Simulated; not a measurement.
**Hf$_{3}$N$_{2}$ at several levels of theory**

Method: DFT PBEsol, plane waves, PAW. The atoms stay where they are, in a cell that isn't relaxed at these levels; pressure is positive in compression. “Off” is scalar-relativistic.

```
Hf N
1.0
     1.59943    0.92343    7.75484
    -1.59943    0.92343    7.75484
     0.00000   -1.84686    7.75484
Hf N
3 2
Cartesian
  0.0000 0.0000 18.1328
  0.0000 0.0000 5.1317
  0.0000 0.0000 0.0000
  0.0000 0.0000 14.2359
  0.0000 0.0000 9.0286
```

```json
{
 "plane-wave cutoff": "420 eV",
 "Γ-centred k-mesh": "12×12×12",
 "occupation rule": "Gaussian smearing, 0.1 eV"
}
```

```csv
spin–orbit coupling,gap on mesh (eV),P (GPa),largest force (eV/Å)
off,metal,-2.2,0.234
on,metal,-2.7,0.257
```

Cost: 2 runs of about 10 core-minutes in all, on Arm Neoverse V1 (shared hosts).